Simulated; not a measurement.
## ZrO2 with boron replacing Zr: do the settings matter for the field gradients?

Cell: a supercell of ZrO2 (fluorite type, Fm-3m) built from a COD entry (the entry's cell lengths or inner coordinates differ somewhat from later room-temperature determinations), with all atoms left at the host's positions.

Space group Fm-3m (No. 225); a = 10.1400 Å.

```
site  Wyckoff  site symmetry       x       y       z
   B       4a           m-3m  0.0000  0.0000  0.0000
 Zr2      24d           m.mm  0.2500  0.2500  0.0000
 Zr8       4b           m-3m  0.5000  0.5000  0.5000
  O9      32f            .3m  0.1250  0.1250  0.1250
 O12      32f            .3m  0.6250  0.3750  0.3750
```

One atom of each set is listed; the run and its k-mesh use a cell of 24 atoms with edges of 7.17, 7.17, 7.17 Å.

Reference run. All values are calculated (DFT, PBE, plane waves and PAW, scalar-relativistic, 420 eV cutoff, Γ-centred 3×3×3 k-points, Fermi–Dirac smearing 0.01 eV, cell charge -1), not measured.

Task: The input is changed as follows: `scf.n_extra_bands`: not typed → 1; `scf.occupations.width`: 0.01 → 0.001; `total_charge`: -1 → -2. What happens to V_zz (10²¹ V/m²) and η?

Result: 

```csv
site,V_zz reference,η reference,V_zz changed,η changed
B,0.00,–,0.00,–
Zr2,-2.67,0.52,2.78,0.89
O9,4.49,0.00,2.58,0.00
O12,0.86,0.00,0.100,0.00
```

The largest change of V_zz along a kept axis is on O9, from 4.49 to 2.58. In per cent, |V_zz| changes by -43 on O (all sites that start above 2, bar those whose gradient vanishes or changes sign or whose main axis turns by over 40°). On Zr2 the largest principal value lies along another axis in the second run, so the two V_zz can't be compared directly. Other sites without a gradient aren't listed. The changed cell holds a charge of -2 on a uniform background, so it isn't the same centre. It has an odd number of electrons and no spin polarisation, so the extra carrier is shared by both spins and spread out, where a real one carries spin and can localise. The gap no longer holds the Fermi energy in the changed run, so its gradients also hang on the k-mesh and the smearing. SCF iterations: 9 and 22.

On the reference run: The defect repeats with the cell of 24 atoms, so it feels its images: sites between two images don't show the values beside a lone defect, and zeros or small values of η there can come from the images' arrangement. This high-symmetry form of ZrO2 is unstable when cold, to shifts of the oxygen columns, towards the tetragonal form. The symmetry of the cell holds that distortion back, wholly or in part, and it would change the field gradients, the more the larger the distortion. A uniform background compensates the cell's charge. Without spin–orbit coupling (the program notes it for Zr) the gradients can shift by some per cent, and by up to a factor of two, as the program warns. With a gap of 0.7 eV on this mesh, small gradients can still move by 0.1 × 10²¹ V/m² or more as the k-mesh gets denser. The neighbours have not yet relaxed around the defect (largest force 0.67 eV/Å), so a real crystal will differ.

Run times: of two timed runs behind this (inputs of 24 atoms), the shorter took 18 s of wall time and the longer 27 s, on one thread of Arm Neoverse V1. Launch command: `dft run input.yaml --threads 1 --pin off --max-ram 2560MiB --backend cpu --events-out ev --progress --plain --runs-dir out`. The machines were shared, and the program was a development build.
